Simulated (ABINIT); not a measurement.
Runs of ABINIT 10.8.3 (patched build) on TePtSe. Symmetry: P3m1, No. 156, trigonal system. Conventional cell: a = 3.908 Å, b = 3.908 Å, c = 5.342 Å, α = 90.00°, β = 90.00°, γ = 120.00°. Pt (site symmetry 3m) has 3 Se at 2.59 Å and 3 Te at 2.65 Å as nearest neighbours. Te (site symmetry 3m) is surrounded by 3 Pt at 2.65 Å. Se (site symmetry 3m) is surrounded by 3 Pt at 2.59 Å. The cell comes from a database or a generator and needn't be the stable form of this composition.

| task | level | potentials or basis | cell | k mesh | cutoff (eV) | fine-grid cutoff | cell freedom (optcell) | cutoff smearing ecutsm (Ha) | optimiser (ionmov) | force stop (Ha/bohr) | mesh quality | gap on the mesh (eV) | pressure (GPa) | relaxed volume (Å³/atom) | largest force (eV/Å) |
| --- | --- | --- | --- | --- | --- | --- | --- | --- | --- | --- | --- | --- | --- | --- | --- |
| band structure | LDA | JTH PAW LDA v2.0 | as given | 8 × 8 × 5 | 435 | 870.764 eV | - | - | - | - | not flagged | none | -3.8 | - | 0.26 |
| relaxation of cell and atoms | PBEsol | PseudoDojo NC SR PBEsol v0.4.1 standard | relaxed | 4 × 4 × 2 | 1170 | - | 2 | 0.5 | 22 | 0.0005 | coarse | none | 0.1 | (b) | - |
| single point | PBEsol | PseudoDojo NC SR PBEsol v0.4.1 standard | as given | 8 × 8 × 5 | 1170 | - | - | - | - | - | not flagged | none | -2.2 | - | (a) |
| relaxation of cell and atoms | LDA | JTH PAW LDA v2.0 | relaxed | 8 × 8 × 5 | 435 | 870.764 eV | 2 | 0.5 | 2 | 0.0005 | not flagged | none | 0.0 | 21.37 | 0.02 |

Alike in all rows: no spin polarisation; smearing fermi-dirac 0.05 eV.

Task: Estimate the missing entries.

Result: (a) 0.18; (b) 22.05.

Caveats: some runs use coarse meshes.

A k mesh can miss the band edges, and the runs leave out spin-orbit coupling on Pt, Se, Te.

A gap of «none» marks a metal or a gap under the smearing width.

Not every run made on this cell is shown here.

Wall-clock times with 3 atoms in the input: LDA band structure, 2 min; PBEsol single point, 6.2 min; LDA cell relaxation, 7.9 min; PBEsol cell relaxation, 10 min. They ran on one thread of various Arm Neoverse and Intel Xeon processors. Launch command: `abinit run.abi > log 2>&1`. The times give a sense of scale, and aren't a controlled comparison. The hosts were shared, so the times are rough.
